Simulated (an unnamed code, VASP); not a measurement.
K: VASP beside the unnamed code

Contents of INCAR:

```
SYSTEM = K
PREC = Accurate
ENCUT = 600
EDIFF = 1E-6
ISMEAR = -1
SIGMA = 0.039
LREAL = .False.
LASPH = .True.
NELM = 100
ALGO = Fast
ISIF = 3
LWAVE = .False.
LCHARG = .False.
IBRION = 2
NSW = 50
EDIFFG = -0.007
```

File KPOINTS:

```
Automatic mesh
0
Gamma
  2 2 2
  0 0 0
```

The input POSCAR:

```
K
1.0
   -2.2081090471      2.2081090471      8.0458679461
    2.2081090471     -2.2081090471      8.0458679461
    2.2081090471      2.2081090471     -8.0458679461
K
2
Direct
    1.0720000000      1.2870000000      0.9180000000
    1.3220000000      1.0370000000      0.4180000000
```

Input for the unnamed code:

```yaml
crystal:
  lattice:
    - [-2.2081090471, 2.2081090471, 8.0458679461]
    - [2.2081090471, -2.2081090471, 8.0458679461]
    - [2.2081090471, 2.2081090471, -8.0458679461]
  atoms:
    - { symbol: K, position: [1.072, 1.287, 0.918] }
    - { symbol: K, position: [1.322, 1.037, 0.418] }
basis:
  ecutwfc: "17 Ha"
  xc_grid: 1
kpoints:
  mp_grid: { grid: [2, 2, 2] }
hamiltonian:
  xc: lda
scf:
  occupations: { method: fermi_dirac, width: 0.039 }
output:
  forces: true
  stress: true
  eigenvalues: true
relax:
  adjacent_minimum: "off"
  f_tol: 0.007
  max_steps: 30
  cell: {}
```

Alike in both runs: task relaxation of cell and atoms; functional LDA; k mesh 2 × 2 × 2; occupations fermi-dirac, width 0.039 eV; no spin polarisation.

```csv
,VASP,unnamed code
version,VASP 6.6.1,unnamed code
potentials or method,"VASP PAW LDA potentials, release 64 (K_sv)","scalar-relativistic, plane waves, PAW"
plane-wave cutoff (eV),600,463
valence electrons in the cell,18,18
```

```csv
,VASP,unnamed code,unnamed code less VASP
"gap on the k mesh at the Fermi level, each at its own relaxed structure (eV)",none,none,-
relaxed volume (Å³/atom),75.19,75.17,-0.026
relaxed cell length with the largest relative difference (Å),7.690,7.690,+0.0002
energy change over the relaxation (meV/atom),-49,-49,-0.2
```

A gap of «none» marks a metal or a gap that the smearing closes.

Caveats: the k mesh is coarse (spacing up to 1.01 Å⁻¹), so the values aren't converged.

Cost of the runs:

|  | VASP | unnamed code |
| --- | --- | --- |
| wall time | not given | 24 s |
| run on | 1 core | 1 thread |
| processor | Intel Xeon Platinum 8259CL (Skylake/Cascade Lake) | not recorded |
| launch command | `mpirun -np 1 vasp_std > vasp.out` | `dft run input.yaml --threads 1 --pin off --max-ram 1331MiB --backend cpu --events-out ev --progress --plain --runs-dir out` |

Each time is that of a single run on a host shared with other jobs, which can slow it. The unnamed code's time covers its whole relaxation, of 9 steps. The unnamed code was a development build. These times show the scale of the cost.
